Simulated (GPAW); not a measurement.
# InAs (P6_3mc) in GPAW: settings compared, part 2 of 3

GPAW 26.7.0. The steps go on from the part before.

### 3 Relaxation of cell and atoms, LDA

The input, run.py:

```python
from ase.filters import FrechetCellFilter
from ase.io import read, write
from ase.optimize import BFGS
from gpaw import GPAW, PW

atoms = read('InAs.xyz')

calc = GPAW(mode=PW(600),
            xc='LDA',
            kpts={'size': (5, 5, 3), 'gamma': True},
            occupations={'name': 'fermi-dirac', 'width': 0.05},
            nbands=31,
            convergence={'density': 1e-06, 'energy': 1e-06, 'eigenstates': 1e-10},
            maxiter=150,
            txt='gpaw.txt')
atoms.calc = calc
opt = BFGS(FrechetCellFilter(atoms), trajectory='relax.traj', logfile='-')
done = opt.run(fmax=0.02, steps=40)
calc.write('gs.gpw')
write('result.traj', atoms)
print('Converged:', done)
print('Cell:', atoms.cell.cellpar().round(4))
print('Volume:', round(atoms.get_volume(), 4))
print(atoms.get_scaled_positions().round(5))
```

The input, InAs.xyz:

```xyz
4
Lattice="4.3113997005 0.0000000000 0.0000000000 -2.1556998503 3.7337816665 0.0000000000 0.0000000000 0.0000000000 7.0887855800" Properties=species:S:1:pos:R:3 pbc="T T T"
In    -0.0000000002      2.4891877778      0.0041691984
In     2.1556998504      1.2445938887      3.5485619884
As    -0.0000000002      2.4891877778      2.6576697869
As     2.1556998504      1.2445938887      6.2020625769
```

Potentials or basis: the program's PAW data sets (release 1.2.1) made for this functional, pw.

The run is started by

```console
$ OMP_NUM_THREADS=1 python run.py
```

gpaw.txt:

```text
__  _  _
 | _ |_)|_||  |
 |__||  | ||/\| - 26.7.0

Input parameters:
  mode=PW(ecut=600.0),
  convergence={'density': 1e-06, 'energy': 1e-06, 'eigenstates': 1e-10},
  kpts=MonkhorstPack(size=(5, 5, 3), gamma=True),
  maxiter=150,
  nbands=31,
  occupations=Occupations(name='fermi-dirac', width=0.05),
  xc=XC(name='LDA')

Diagonalizing LCAO Hamiltonian
Converting LCAO to pw mode

            As

        As  In

        In

Atoms  # Å, Bohr magnetons
|   | symbol |         x |        y |        z |    initial magnetic moments |
|---|--------|-----------|----------|----------|-----------------------------|
| 0 |     In | -0.000000 | 2.489188 | 0.004169 | ( 0.0000,  0.0000,  0.0000) |
| 1 |     In |  2.155700 | 1.244594 | 3.548562 | ( 0.0000,  0.0000,  0.0000) |
| 2 |     As | -0.000000 | 2.489188 | 2.657670 | ( 0.0000,  0.0000,  0.0000) |
| 3 |     As |  2.155700 | 1.244594 | 6.202063 | ( 0.0000,  0.0000,  0.0000) |

Unit cell  # Å
| periodic |         x |        y |        z |  lengths |     angles |
|----------|-----------|----------|----------|----------|------------|
|      yes |  4.311400 | 0.000000 | 0.000000 | 4.311400 |  90.000000 |
|      yes | -2.155700 | 3.733782 | 0.000000 | 4.311400 |  90.000000 |
|      yes |  0.000000 | 0.000000 | 7.088786 | 7.088786 | 120.000000 |

Number of symmetries: 6
Symmetry operations  # r_c * U_cc + t_c -> r_c
|   | kind |            matrix            |
|---|------|------------------------------|
| 0 |  σ   |  1, 1, 0,  0,-1, 0,  0, 0, 1 |
| 1 |  E   |  1, 0, 0,  0, 1, 0,  0, 0, 1 |
| 2 |  C3  |  0, 1, 0, -1,-1, 0,  0, 0, 1 |
| 3 |  σ   |  0,-1, 0, -1, 0, 0,  0, 0, 1 |
| 4 |  σ   | -1, 0, 0,  1, 1, 0,  0, 0, 1 |
| 5 |  C3  | -1,-1, 0,  1, 0, 0,  0, 0, 1 |

BZ-sampling:
  Number of BZ points: 75
  Number of IBZ points: 12

  Monkhorst-Pack size: [5, 5, 3]
  Monkhorst-Pack shift: [0, 0, 0]

K-points  # in reciprocal-cell coordinates
|     |                                coordinates |     weight |
|-----|--------------------------------------------|------------|
|   0 | (  0.00000000,   0.00000000,   0.00000000) | 0.01333333 |
|   1 | (  0.00000000,   0.00000000,   0.33333333) | 0.02666667 |
|   2 | (  0.20000000,   0.00000000,  -0.33333333) | 0.08000000 |
|   3 | (  0.20000000,   0.00000000,   0.00000000) | 0.08000000 |
|   4 | (  0.20000000,   0.00000000,   0.33333333) | 0.08000000 |
|   5 | (  0.40000000,  -0.20000000,   0.00000000) | 0.08000000 |
|   6 | (  0.40000000,  -0.20000000,   0.33333333) | 0.16000000 |
|   7 | (  0.40000000,   0.00000000,  -0.33333333) | 0.08000000 |
|   8 | (  0.40000000,   0.00000000,   0.00000000) | 0.08000000 |
|   9 | (  0.40000000,   0.00000000,   0.33333333) | 0.08000000 |
| ... |                                            |            |
|  11 | (  0.40000000,   0.40000000,   0.33333333) | 0.16000000 |
[... 142 lines left out ...]
Fermi level: 4.286
Eigenvalues  # (at kpt = [0.000, 0.000, 0.000])
| band index |      eig [eV] | occ [0-2] |
|------------|---------------|-----------|
|          0 |       -10.089 |     2.000 |
|        ... |               |           |
|         11 |        -6.127 |     2.000 |
|         12 |        -1.476 |     2.000 |
|         13 |         3.251 |     2.000 |
|         14 |         3.251 |     2.000 |
|         15 |         3.698 |     2.000 |
|         16 |         4.169 |     1.826 |
[... 8 lines left out ...]
|         25 |        11.183 |     0.000 |
|         26 |        11.624 |     0.000 |
|        ... |               |           |
|         30 |        13.476 |     0.000 |

No gap
No difference between direct/indirect transitions

Stress tensor  # eV/Ang^3
|        x |         y |         z |
|----------|-----------|-----------|
| 0.014501 |  0.000000 |  0.000000 |
| 0.000000 |  0.014501 | -0.000000 |
| 0.000000 | -0.000000 |  0.015739 |

Forces  # eV/Ang
|        x |        y |        z |
|----------|----------|----------|
| -0.00000 | -0.00000 |  0.01330 |  # In   0
|  0.00000 |  0.00000 |  0.01331 |  # In   1
|  0.00000 |  0.00000 | -0.01330 |  # As   2
|  0.00000 |  0.00000 | -0.01331 |  # As   3

Interpolating wave functions to new cell

            As

        As  In

        In

Atoms  # Å, Bohr magnetons
|   | symbol |         x |        y |        z |    initial magnetic moments |
|---|--------|-----------|----------|----------|-----------------------------|
| 0 |     In | -0.000000 | 2.485513 | 0.004352 | ( 0.0000,  0.0000,  0.0000) |
| 1 |     In |  2.152517 | 1.242756 | 3.543066 | ( 0.0000,  0.0000,  0.0000) |
| 2 |     As | -0.000000 | 2.485513 | 2.653222 | ( 0.0000,  0.0000,  0.0000) |
| 3 |     As |  2.152517 | 1.242756 | 6.191935 | ( 0.0000,  0.0000,  0.0000) |

Unit cell  # Å
| periodic |         x |         y |         z |  lengths |     angles |
|----------|-----------|-----------|-----------|----------|------------|
|      yes |  4.305035 | -0.000000 | -0.000000 | 4.305035 |  90.000000 |
|      yes | -2.152517 |  3.728269 |  0.000000 | 4.305035 |  90.000000 |
|      yes | -0.000000 |  0.000000 |  7.077427 | 7.077427 | 120.000000 |

Number of symmetries: 6
Symmetry operations  # r_c * U_cc + t_c -> r_c
|   | kind |            matrix            |
|---|------|------------------------------|
| 0 |  σ   |  1, 1, 0,  0,-1, 0,  0, 0, 1 |
| 1 |  E   |  1, 0, 0,  0, 1, 0,  0, 0, 1 |
| 2 |  C3  |  0, 1, 0, -1,-1, 0,  0, 0, 1 |
| 3 |  σ   |  0,-1, 0, -1, 0, 0,  0, 0, 1 |
| 4 |  σ   | -1, 0, 0,  1, 1, 0,  0, 0, 1 |
| 5 |  C3  | -1,-1, 0,  1, 0, 0,  0, 0, 1 |

BZ-sampling:
  Number of BZ points: 75
  Number of IBZ points: 12
[... 399 lines left out ...]
Fermi level: 4.768
Eigenvalues  # (at kpt = [0.000, 0.000, 0.000])
| band index |      eig [eV] | occ [0-2] |
|------------|---------------|-----------|
|          0 |        -9.734 |     2.000 |
|        ... |               |           |
|         11 |        -5.792 |     2.000 |
|         12 |        -1.242 |     2.000 |
|         13 |         3.655 |     2.000 |
|         14 |         3.655 |     2.000 |
|         15 |         4.415 |     1.998 |
|         16 |         4.641 |     1.855 |
[... 8 lines left out ...]
|         25 |        11.788 |     0.000 |
|         26 |        12.291 |     0.000 |
|        ... |               |           |
|         30 |        14.094 |     0.000 |

No gap
No difference between direct/indirect transitions

Stress tensor  # eV/Ang^3
|         x |         y |         z |
|-----------|-----------|-----------|
| -0.000704 | -0.000000 |  0.000000 |
| -0.000000 | -0.000704 | -0.000000 |
|  0.000000 | -0.000000 | -0.001421 |

Forces  # eV/Ang
|        x |        y |        z |
|----------|----------|----------|
|  0.00000 |  0.00000 | -0.01281 |  # In   0
| -0.00000 |  0.00000 | -0.01272 |  # In   1
|  0.00000 | -0.00000 |  0.01279 |  # As   2
| -0.00000 |  0.00000 |  0.01272 |  # As   3

Interpolating wave functions to new cell

            As

            In
        As

        In

Atoms  # Å, Bohr magnetons
|   | symbol |         x |        y |        z |    initial magnetic moments |
|---|--------|-----------|----------|----------|-----------------------------|
| 0 |     In | -0.000000 | 2.454155 | 0.005598 | ( 0.0000,  0.0000,  0.0000) |
| 1 |     In |  2.125361 | 1.227078 | 3.496257 | ( 0.0000,  0.0000,  0.0000) |
| 2 |     As | -0.000000 | 2.454155 | 2.615890 | ( 0.0000,  0.0000,  0.0000) |
| 3 |     As |  2.125361 | 1.227078 | 6.106557 | ( 0.0000,  0.0000,  0.0000) |

Unit cell  # Å
| periodic |         x |         y |         z |  lengths |     angles |
|----------|-----------|-----------|-----------|----------|------------|
|      yes |  4.250722 | -0.000000 | -0.000000 | 4.250722 |  90.000000 |
|      yes | -2.125361 |  3.681233 | -0.000000 | 4.250722 |  90.000000 |
|      yes | -0.000000 | -0.000000 |  6.981329 | 6.981329 | 120.000000 |
[... 174 lines left out ...]
Fermi level: 4.739
Eigenvalues  # (at kpt = [0.000, 0.000, 0.000])
| band index |      eig [eV] | occ [0-2] |
|------------|---------------|-----------|
|          0 |        -9.754 |     2.000 |
|        ... |               |           |
|         11 |        -5.812 |     2.000 |
|         12 |        -1.255 |     2.000 |
|         13 |         3.632 |     2.000 |
|         14 |         3.632 |     2.000 |
|         15 |         4.373 |     1.999 |
|         16 |         4.613 |     1.852 |
[... 8 lines left out ...]
|         25 |        11.753 |     0.000 |
|         26 |        12.252 |     0.000 |
|        ... |               |           |
|         30 |        14.057 |     0.000 |

No gap
No difference between direct/indirect transitions

Stress tensor  # eV/Ang^3
|        x |        y |         z |
|----------|----------|-----------|
| 0.000223 | 0.000000 |  0.000000 |
| 0.000000 | 0.000223 |  0.000000 |
| 0.000000 | 0.000000 | -0.000231 |

Forces  # eV/Ang
|        x |        y |        z |
|----------|----------|----------|
|  0.00000 |  0.00000 | -0.00809 |  # In   0
| -0.00000 |  0.00000 | -0.00803 |  # In   1
| -0.00000 |  0.00000 |  0.00808 |  # As   2
|  0.00000 | -0.00000 |  0.00803 |  # As   3

# Writing to gs.gpw (mode='')
```

Results:

```
Free energy                            : -18.4672 eV
Relaxed volume                         : 27.31 Å³/atom
Relaxed cell                           : a = 4.251 Å, b = 4.251 Å, c = 6.981 Å, α = 90.00°, β = 90.00°, γ = 120.00°
Space group after relaxing (to 0.05 Å) : P6_3mc (No. 186)
Energy gained by relaxing              : 9.3 meV/atom
Ionic steps                            : 4
Pressure after relaxing                : 0.0 GPa
Largest force after relaxing           : 0.008 eV/Å
Band gap on the k mesh                 : none (metal or under the smearing width)
```

Forces in eV/Å, atoms in the order of the input:
```
In   0.000  0.000 -0.008
In   0.000  0.000 -0.008
As   0.000  0.000  0.008
As   0.000  0.000  0.008
```

Step by step:
| step | energy change (eV) | largest force (eV/Å) | pressure (GPa) | volume (Å³) |
| --- | --- | --- | --- | --- |
| 1 | 0.0000 | 0.0133 | -2.39 | 114.11 |
| 2 | -0.0073 | 0.0110 | -2.16 | 113.60 |
| 3 | -0.0370 | 0.0128 | 0.15 | 108.95 |
| 4 | -0.0372 | 0.0081 | -0.01 | 109.24 |

Final structure:
```yaml
crystal:
  lattice:
    - [4.25072, 0.00000, 0.00000]
    - [-2.12536, 3.68123, 0.00000]
    - [0.00000, 0.00000, 6.98133]
  atoms:
    - { symbol: In, position: [0.33333, 0.66667, 0.00080] }
    - { symbol: In, position: [0.66667, 0.33333, 0.50080] }
    - { symbol: As, position: [0.33333, 0.66667, 0.37470] }
    - { symbol: As, position: [0.66667, 0.33333, 0.87470] }
```

Caveat: the real-space grid changes only in steps as the cell moves; this crystal is a semiconductor, whose small gap the functional closes, so the metal is an error of the method.

(Continued in part 3 of 3.)
